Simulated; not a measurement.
Calculated 67Zn nuclear quadrupole resonance for LiZnSO₄F

Cell: a Materials Project structure (computed, not necessarily an observed phase), taken as it stands.

Space group Pnma (No. 62); a = 7.5648, b = 6.3750, c = 7.5792 Å.

```
site  Wyckoff  site symmetry       x       y       z
  Li       4a             -1  0.0000  0.0000  0.0000
  Zn       4c            .m.  0.1419  0.2500  0.2945
   S       4c            .m.  0.3683  0.2500  0.8585
 O13       8d              1  0.1318  0.5631  0.2387
 O21       4c            .m.  0.2067  0.2500  0.9704
 O25       4c            .m.  0.0304  0.2500  0.5341
   F       4c            .m.  0.4005  0.2500  0.3638
```

One atom of each set is listed.

The numbers come from a DFT calculation (r2SCAN, plane waves and PAW, scalar-relativistic, 500 eV cutoff, Γ-centred 3×3×3 k-points, Fermi–Dirac smearing 0.02 eV).

67Zn: I = 5/2, Q = 122.0 mb (year-2017 value). Static lattice, zero field.

(1) Predict the zero-field 67Zn lines of each site.

## Answers

(1) For I = 5/2 and η = 0 the lines are 3|C_Q|/20 and twice that; η pulls their ratio below 2. At large η the states mix, and weaker lines appear at sums of the main ones; lines under 5 % of the strongest are left out.

| site | atoms | V_zz (10²¹ V/m²) | C_Q (MHz) | η | line frequencies (MHz) |
| --- | --- | --- | --- | --- | --- |
| Zn | 4 | 3.63 | 10.7 | 0.93 | 2.71, 2.87, 5.58 |

At this cell the r2SCAN pressure is -5 GPa, so with r2SCAN the cell would shrink if it were relaxed. The entry's cell may itself be off. The largest force is 0.5 eV/Å, so the atoms aren't at the calculated equilibrium and relaxing them would move these values. With these PAW files V_zz is typically within 2 to 3 % of all-electron values, but misses above 10 % occur on Zn.

Hardware: 1 thread of Arm Neoverse V2 (aarch64; 8 cores open to the job, memory cap 2.5 GiB, no GPU), a shared host with a load of 0.8 a core. Wall time 99 s, CPU time 100 s, peak memory 1.6 GiB.
